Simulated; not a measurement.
# TiOs: response to a stretch of c alone

The task here is to estimate one member of a computed series from the others.

Computed with an electronic-structure code (DFT PBEsol, scalar-relativistic, plane waves, PAW, unless a step's input says otherwise).

2 further runs of the same task are left out: 2 set aside as unsound or not needed.

### The structure to begin with

Symmetry: Pm-3m, No. 221, cubic system. Conventional cell: a = 3.062 Å, b = 3.062 Å, c = 3.062 Å, α = 90.00°, β = 90.00°, γ = 90.00°. Ti (site symmetry m-3m) is surrounded by 8 Os at 2.65 Å. Around Os (site symmetry m-3m) lie 8 Ti at 2.65 Å.

As a file:

```
Ti Os
1.0
     3.06207    0.00000    0.00000
     0.00000    3.06207    0.00000
     0.00000    0.00000    3.06207
Ti Os
1 1
Cartesian
  1.5310 1.5310 1.5310
  0.0000 0.0000 0.0000
```

It is the result of an earlier relaxation at this level (volume 14.36 Å³/atom; gap on the mesh: none (metal)).

The unstrained cell comes from an earlier run at this level (2 atoms, E(σ→0) -13726.3663 eV, gap none (metal)).

Set-up of the first run:

Contents of input.yaml:

```yaml
crystal:
  lattice:
    - [3.0620687102, 0.0, 0.0]
    - [0.0, 3.0620687102, 0.0]
    - [0.0, 0.0, 3.0314480231]
  atoms:
    - { symbol: Ti, position: [0.5, 0.5, 0.5] }
    - { symbol: Os, position: [0.0, 0.0, 0.0] }
basis:
  ecutwfc: 420
kpoints:
  mp_grid: { grid: [18, 18, 18] }
hamiltonian:
  xc: pbesol
scf:
  occupations: { method: gaussian, width: 0.1 }
output:
  forces: true
  stress: true
  eigenvalues: true
```

Command:

```sh
$ dft run input.yaml --threads 1 --pin off --max-ram 2560MiB --backend cpu --events-out ev --progress --plain --runs-dir out
```

Among the steps run: The cell strained by -1.0 %; Strain +1.0 %; The cell strained by -2.0 %; The cell strained by +2.0 %; Strain -3.0 %; The cell strained by +3.0 %.

One of the session's tables, all rows but one given; the rest of the session is left out.

Lengths are those of the vectors of the cell that was run; stresses in GPa:

```
strain (%)  ΔE (meV/atom)  c (Å)
      -3.0           21.0  2.970
      -2.0            9.0  3.001
      -1.0              ?      ?
      +0.0            0.0  3.062
      +1.0            2.2  3.093
      +2.0            8.5  3.123
      +3.0           18.6  3.154
```

Q: Estimate the row for strain (%) = -1.0 from the others.

Worked estimate for «ΔE (meV/atom)». A straight line through the neighbours (-2.0, 9.0) and (0.0, 0.0) gives 9.0 + (0.0 − 9.0) × (-1.0 + 2.0) / (0.0 + 2.0) = 4.5; a parabola fitted to 4 rows on both sides gives 2.1.

The run gave: ΔE (meV/atom): 2.2; c (Å): 3.031. In «ΔE (meV/atom)» the line misses by +2.3 and the parabola by -0.1.

ΔE is over the unstrained cell. Stress in GPa, positive in compression, on the Cartesian axes of the input. 

Wall-clock times with 2 atoms in the input: PBEsol single point (7 runs), 7.3 to 19 s each on one thread of AMD EPYC 7R43 (Zen 3); PBEsol cell relaxation, 20 s on one thread of Intel Xeon Platinum 8259CL (Skylake/Cascade Lake). This isn't a like-for-like benchmark. The hosts were shared, so the times are rough. The program was a development build.
